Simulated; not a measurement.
**Cancellation of cutoff errors in GeSe2**

All numbers below come from DFT PBE, scalar-relativistic, plane waves, PAW.

```
CELL_PARAMETERS angstrom
-2.96832 2.96832 4.78565
2.96832 -2.96832 4.78565
2.96832 2.96832 -4.78565
ATOMIC_POSITIONS crystal
Ge 0.75000 0.25000 0.50000
Ge 0.00000 0.00000 0.00000
Se 0.63704 0.62500 0.51204
Se 0.37500 0.88704 0.01204
Se 0.87500 0.36296 0.98796
Se 0.11296 0.12500 0.48796
```

* Γ-centred k-mesh: 6×6×6
* occupation rule: Gaussian smearing, 0.02 eV
* spin treatment: unpolarised

A second cell has all atoms moved and the lattice slightly strained:

```yaml
crystal:
  lattice:
    - [-3.03515, 2.90986, 4.81851]
    - [2.98347, -2.94915, 4.81082]
    - [3.05177, 2.96576, -4.84288]
  atoms:
    - { symbol: Ge, position: [0.74658, 0.24731, 0.49337] }
    - { symbol: Ge, position: [0.99660, 0.99435, 0.98865] }
    - { symbol: Se, position: [0.64491, 0.62896, 0.51159] }
    - { symbol: Se, position: [0.36693, 0.89677, 0.00472] }
    - { symbol: Se, position: [0.86838, 0.35263, 0.98152] }
    - { symbol: Se, position: [0.13642, 0.12904, 0.50624] }
```

It ran on a 6×6×6 mesh. Both were run at several values of the cutoff; energies per atom at zero smearing, errors against the largest value (600 eV), which isn't proved converged itself.

| cutoff | error, first cell (meV) | error, second cell (meV) |
| --- | --- | --- |
| 200 eV | 4845.31 | 4830.98 |
| 250 eV | 688.37 | 688.06 |
| 300 eV | 61.94 | 62.42 |
| 350 eV | 4.22 | 4.23 |
| 420 eV | 0.77 | 0.77 |

Question: At the largest value the second cell lies 22.33 meV/atom above the first. What is the error of that difference at each value, and where does each quantity come within 1 meV/atom?

Answer: The error of the difference is the second cell's error less the first's:
```
cutoff difference (meV) its error (meV)
200 eV              7.99           -14.33
250 eV             22.02            -0.30
300 eV             22.80             0.48
350 eV             22.34             0.01
420 eV             22.33             0.00
```

The first cell's total energy stays within 1 meV/atom from 420 eV on, the difference from 250 eV on. Most of the error cancels, by a factor of about 314 in the median. A missing short wave mostly misdescribes the region near each nucleus, which both cells share; what doesn't cancel comes largely from the change of volume and bonding.

This form isn't the usual stable structure of the compound.

Run times: 12 timed runs behind this (PBE single point; inputs of 6 atoms) needed 8.3 s to 2.5 min of wall time each (median 40 s), on one thread of Intel Xeon Platinum 8259CL (Skylake/Cascade Lake). Launch command: `dft run input.yaml --threads 1 --pin off --max-ram 2560MiB --backend cpu --events-out ev --progress --plain --runs-dir out`. The hosts were shared, so the times are rough. The program was a development build.
